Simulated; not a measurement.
# CdTe (F-43m): a series of runs

The runs below take CdTe through single point, relaxation of cell and atoms, with PBE, LDA, BLYP.

Everything below comes from runs of the program. Logs are shortened: lines on timing, memory, paths and dates and some standing lists are left out, and cuts for length are marked.

**What was measured.**

A printed reference work, data compilation reports, for a bulk crystal of CdTe at 0 K: band gap 1.607 eV.

How close the calculation comes is told below.

## Step 1: The structure

The structure is cubic, space group F-43m (No. 216). The conventional cell has a = 6.410 Å, b = 6.410 Å, c = 6.410 Å, α = 90.00°, β = 90.00°, γ = 90.00°. Te (site symmetry -43m) has 4 Cd at 2.78 Å as nearest neighbours. Cd (site symmetry -43m) is surrounded by 4 Te at 2.78 Å.

## Step 2: Single point, PBE

File input.yaml:

```yaml
crystal:
  lattice:
    - [0.0, 3.205, 3.205]
    - [3.205, 0.0, 3.205]
    - [3.205, 3.205, 0.0]
  atoms:
    - { symbol: Te, position: [0.75, 0.75, 0.75] }
    - { symbol: Cd, position: [0.0, 0.0, 0.0] }
kpoints:
  mp_grid: { grid: [7, 7, 7] }
scf:
  occupations: { method: gaussian, width: 0.03 }
hamiltonian:
  xc: pbe
  pseudopotentials: { kind: all_electron, lapw: { basis_error: 0.001 } }
output:
  forces: true
  stress: true
  eigenvalues: true
```

Potentials or basis: all-electron LAPW, scalar-relativistic.

Launch:

```console
$ dft run input.yaml --threads 1 --pin off --max-ram 3072MiB --backend cpu --events-out ev --progress --plain --runs-dir out
```

The program printed:

```text
Warning: RAYON_NUM_THREADS=1 ignored (pool sized by the plan → 1); use --threads N
LAPW: plane waves up to 8.257 Å⁻¹, error target 1.0e-3 eV per atom; small_component_spin mean_spin; Cd in spheres of 1.398 Å, 20 of its electrons in bands, Dirac shells []; Te in spheres of 1.378 Å, 24 of its electrons in bands, Dirac shells [] (how accurate: hamiltonian.pseudopotentials.lapw.basis_error, Limitations)
Engine: dft, x86_64-unknown-linux-gnu
Pseudopotentials: kind: all_electron
Pseudopotential: Te, LAPW, valence charge 24, lapw/all_electron/scalar/gaussian/Te, Koelling and Harmon's equation, gaussian nucleus
Pseudopotential: Cd, LAPW, valence charge 20, lapw/all_electron/scalar/gaussian/Cd, Koelling and Harmon's equation, gaussian nucleus
Functional definition: PBE
  parameter kappa = 0.804
  parameter beta = 0.06672455060314922
  exchange = pbe_x(kappa = kappa, mu = beta*pi^2/3)
  correlation = pbe_c(beta = beta)
Crystal: 2 atoms, lattice volume = 65.844 Å³
Basis set: ecut = 259.75125083614944 eV, 609 PW (Γ), exchange–correlation at level 2
Bands: 27, of which v1, the nominal top of the filled ones, is band 22 counted from 1 (21 counted from 0)
Symmetry: 24 space group operations
Space group: F-43m (ITA 216), of the structure as read, at distance tolerance 4.0e-5 Å
k-points: 20 of 343 (time reversal used)
Non-local potential: Te, projectors of the file, none
Non-local potential: Cd, projectors of the file, none
Initial density: superposition of atomic densities (chi_scale 0.1, normalization cell, long waves kept (reshape's long-wave potential 0.00 eV rms))
Initial wavefunctions: plane waves of lowest kinetic energy (no species holds an atomic orbital)
Functional: x = pbe(κ = 0.804, μ = 0.2195149727645171), c = pbe(β = 0.06672455060314922)
iter 1 solved again at ethr=1.27e-3 eV; its pass at ethr=1.00e-1 eV (dr2=5.61e-1 eV) is discarded
SCF iter   1: F=—  HF=-337120.881406 eV  |F-HF|=—  |Δ(HF+E_count)|=         —  Δρ=2.05e-2  dr2=5.62e-1  ethr=1.27e-3  ⟨swp⟩=2.0  Hψ=3488  notcnv=0
preconditioner: auto → none  [insulator: Δε(μ)=1.155 eV  Ē_g=11.769 eV  σ=0.030 eV  W_gap=1.00  n_scr=14 (ndim 8)  ℏωp=19.4 eV  f_vac=0.195  D(μ)=0.00/eV (n_scr^D=0)  ε∞_Penn≈3.7]
iter 2 solved again at ethr=4.92e-5 eV; its pass at ethr=1.27e-3 eV (dr2=2.16e-2 eV) is discarded
SCF iter   2: F=—  HF=-337120.677069 eV  |F-HF|=—  |Δ(HF+E_count)|=   2.04e-1  Δρ=6.31e-3  dr2=2.17e-2  ethr=4.92e-5  ⟨swp⟩=2.0  Hψ=2833  notcnv=0
SCF iter   3: F=—  HF=-337120.653411 eV  |F-HF|=—  |Δ(HF+E_count)|=   2.37e-2  Δρ=3.73e-3  dr2=8.83e-3  ethr=4.92e-5  ⟨swp⟩=2.5  Hψ=1649  notcnv=0
SCF iter   4: F=—  HF=-337120.653354 eV  |F-HF|=—  |Δ(HF+E_count)|=   5.64e-5  Δρ=1.34e-3  dr2=1.29e-3  ethr=2.01e-5  ⟨swp⟩=2.0  Hψ=1550  notcnv=0
SCF iter   5: F=—  HF=-337120.653475 eV  |F-HF|=—  |Δ(HF+E_count)|=   1.21e-4  Δρ=2.26e-4  dr2=2.59e-5  ethr=2.93e-6  ⟨swp⟩=2.0  Hψ=1569  notcnv=0
SCF iter   6: F=—  HF=-337120.653493 eV  |F-HF|=—  |Δ(HF+E_count)|=   1.76e-5  Δρ=3.93e-5  dr2=8.77e-7  ethr=5.88e-8  ⟨swp⟩=3.0  Hψ=1567  notcnv=0
SCF iter   7: F=-337120.653496 eV  HF=-337120.653496 eV  |F-HF|=4.33e-8  |Δ(HF+E_count)|=   2.65e-6  Δρ=4.51e-6  dr2=1.52e-8  ethr=1.99e-9  ⟨swp⟩=3.0  Hψ=1632  notcnv=0
SCF 1 converged in 7 iterations: F = -337120.653496 eV  dr2 = 1.52e-8
SCF converged after 7 iterations
Free energy (F): -337120.653496 eV
Harris-Foulkes:  -337120.653496 eV  (|F-HF|=4.33e-8)
Internal energy: -337120.653496 eV  (E = F + TS)
E sigma→0 (E₀):  -337120.653496 eV
Fermi energy:    9.784276 eV
--- Per-component energies (eV) ---
  E_band       = -1620.511839
  E_kinetic    = 354736.799668
  E_xc         = -9001.873278
  E_electrostatic = -682855.579885  (all electrons and nuclei)
  E_smearing   = -0.000000  (= −TS)
  E_closure    = 0.000000  (closes the sum)
  E_atoms      = -337115.932394  (free atoms, spherical and without spin; not in F)
  Σ components = -337120.653496   (vs F -337120.653496, Δ=0.00e0)
  Basis errors (estimates in eV, not in F): energy 4.3e-4 per atom: plane waves 4.0e-4 (2.3e-4 summed), levels above the bands 0.0e0, relativity 8.5e-8, radial functions 3.2e-5, core shells 4.2e-7; eigenvalues (radial functions only) 1.2e-6; not estimated: angular momenta, meshes, grids; target (lapw.basis_error) 1.0e-3; muffin-tin radii Cd 1.398 Å, Te 1.378 Å
--- Forces (eV/Å), atoms counted from 1 ---
  atom   1  Te    -0.00000000     0.00000000     0.00000000
  atom   2  Cd     0.00000000    -0.00000000     0.00000000
  max |Σ_I F_I| component: 3.70e-17 eV/Å
--- Stress (GPa, compression-positive) ---
        4.259424       0.000000       0.000000
        0.000000       4.259424       0.000000
        0.000000       0.000000       4.259424
  P = ⅓ Tr σ = 4.2594 GPa (42.594 kbar)
--- Band table (eV; the first three rows and the last of 20) ---
  k-point 0: bands = ["-149.3646", "-99.4040", "-99.4040", "-99.4040", "-92.8601", "-53.9213", "-53.9213", "-53.9213", "-26.7464", "-26.7464", "-26.7464", "-26.7370", "-26.7370", "-2.0203", "0.9485", "0.9485", "0.9485", "1.2344", "1.2344", "9.3475", "9.3475", "9.3475", "10.2199", "13.9443", "13.9443", "13.9443", "16.8474"]
  k-point 1: bands = ["-149.3646", "-99.4040", "-99.4040", "-99.4040", "-92.8601", "-53.9214", "-53.9213", "-53.9213", "-26.7465", "-26.7464", "-26.7464", "-26.7370", "-26.7370", "-1.9393", "0.9641", "0.9641", "1.0109", "1.2332", "1.2332", "7.8761", "9.1609", "9.1609", "11.1859", "13.9922", "14.2218", "14.2218", "17.7253"]
  k-point 2: bands = ["-149.3646", "-99.4040", "-99.4040", "-99.4040", "-92.8601", "-53.9214", "-53.9214", "-53.9214", "-26.7465", "-26.7462", "-26.7462", "-26.7370", "-26.7370", "-1.7566", "0.9956", "0.9956", "1.2275", "1.2350", "1.2350", "6.1312", "8.8033", "8.8033", "11.3730", "14.5637", "14.5637", "15.1660", "17.5084"]
  k-point 19: bands = ["-149.3646", "-99.4040", "-99.4040", "-99.4040", "-92.8601", "-53.9214", "-53.9214", "-53.9214", "-26.7466", "-26.7463", "-26.7458", "-26.7370", "-26.7367", "-1.4729", "1.0742", "1.0903", "1.1998", "1.2371", "1.8307", "5.0196", "6.6930", "7.4198", "13.0713", "14.2046", "15.3099", "16.1036", "18.3367"]
```

Run time: 25 s. Hardware: 1 thread of Intel Xeon at 2.50GHz (Skylake/Cascade Lake), shared host; peak memory 0.32 GiB.

What came out:

```
Free energy            : -337120.6535 eV
Pressure               : 4.3 GPa
Band gap on the k mesh : 0.87 eV, direct
```

Caveat: spin-orbit coupling is left out, which moves the levels of the heavy elements.

## Step 3: Single point, LDA

Changes to input.yaml since step 2:

```diff
@@ -11,5 +11,5 @@
 scf:
-  occupations: { method: gaussian, width: 0.03 }
+  occupations: { method: gaussian, width: 0.05 }
 hamiltonian:
-  xc: pbe
+  xc: lda
   pseudopotentials: { kind: all_electron, lapw: { basis_error: 0.001 } }
```

Potentials or basis: all-electron LAPW, scalar-relativistic.

Launch:

```console
$ dft run input.yaml --threads 1 --pin off --max-ram 3072MiB --backend cpu --events-out ev --progress --plain --runs-dir out
```

Run time: 24 s. Hardware: 1 thread of Intel Xeon at 2.50GHz (Skylake/Cascade Lake), shared host; peak memory 0.31 GiB.

It converged, with:

- Free energy: -336831.5214 eV
- Pressure: 0.0 GPa
- Band gap on the k mesh: 0.61 eV, direct

Levels at points of the mesh, in eV from the valence-band top:
```tsv
k point	band 20	band 21	band 22	band 23	band 24	band 25
(0.00, 0.00, 0.00)	0.00	0.00	0.00	0.61	4.51	4.51
```

Caveat: spin-orbit coupling is left out, which moves the levels of the heavy elements.

## Step 4: Relaxation of cell and atoms, BLYP

Changes to input.yaml since step 3:

```diff
@@ -11,5 +11,5 @@
 scf:
-  occupations: { method: gaussian, width: 0.05 }
+  occupations: { method: fermi_dirac, width: 0.05 }
 hamiltonian:
-  xc: lda
+  xc: blyp
   pseudopotentials: { kind: all_electron, lapw: { basis_error: 0.001 } }
@@ -18,2 +18,5 @@
   stress: true
-  eigenvalues: true
+relax:
+  f_tol: 0.02
+  max_steps: 60
+  cell: {}
```

Launch:

```console
$ dft run input.yaml --threads 1 --pin off --max-ram 3072MiB --backend cpu --events-out ev --progress --plain --runs-dir out
```

Wall time 82 s (1 thread of Intel Xeon at 2.50GHz (Skylake/Cascade Lake), shared host); peak memory 0.34 GiB.

Results (log left out):

| Item | Value |
| --- | --- |
| Free energy | -337153.7931 eV |
| Relaxed volume | 38.67 Å³/atom |
| Relaxed cell | a = 4.782 Å, b = 4.782 Å, c = 4.782 Å, α = 60.00°, β = 60.00°, γ = 60.00° |
| Space group after relaxing (to 0.05 Å) | F-43m (No. 216) |
| Energy gained by relaxing | 106.5 meV/atom |
| Ionic steps | 5 |
| Pressure after relaxing | 0.0 GPa |

Step by step:
| step | energy change (eV) | largest force (eV/Å) | volume (Å³) |
| --- | --- | --- | --- |
| 1 | 0.0000 | 0.0000 | 65.84 |
| 2 | -0.2107 | 0.0000 | 75.95 |
| 3 | -0.2129 | 0.0000 | 76.98 |
| 4 | -0.2131 | 0.0000 | 77.34 |
| 5 | -0.2131 | 0.0000 | 77.34 |

Final structure:
```
CELL_PARAMETERS angstrom
0.00000 3.38160 3.38160
3.38160 0.00000 3.38160
3.38160 3.38160 0.00000
ATOMIC_POSITIONS crystal
Te 0.75000 0.75000 0.75000
Cd 0.00000 0.00000 0.00000
```

Caveat: the volume moved by over 15 %; the volume moved by +17 % from the deposited cell, more than functionals usually miss. Zero-point motion and thermal expansion aren't in these numbers.

## Step 5: The runs side by side

```tsv
task	level	cell	cutoff (eV)	smearing	gap on the mesh (eV)	pressure (GPa)
single point	PBE	as given	260	gaussian 0.03 eV	0.87	4.3
single point	LDA	as given	260	gaussian 0.05 eV	0.61	0.0
relaxation of cell and atoms	BLYP	relaxed	-	fermi-dirac 0.05 eV	-	0.0
```

Alike in all rows: potentials or basis all-electron LAPW, scalar-relativistic; no spin polarisation; k mesh 7 × 7 × 7; basis error allowed 0.001 eV/atom.

Caveats: spin-orbit coupling is left out, which moves the levels of the heavy elements (some runs); the volume moved by over 15 % (some runs); the volume moved by +17 % from the deposited cell, more than functionals usually miss (some runs).

Compare energies only between runs with the same functional and basis.

## Step 6: Comparison with measurements

Step 2. Against the measured gap of CdTe, 1.607 eV (0 K; a printed reference work, data compilation), the calculated 0.87 eV is off by -0.73 eV. Spin-orbit coupling on Cd, Te is left out. The value is that of PBE, without temperature or zero-point motion. Semilocal functionals fall short of measured gaps as a rule.

Step 3. Measured gap of CdTe: 1.607 eV (0 K; a printed reference work, data compilation). This calculation gives 0.61 eV (-1.00 eV). Spin-orbit coupling on Cd, Te is left out. The value is that of LDA, without temperature or zero-point motion. Semilocal functionals fall short of measured gaps as a rule.
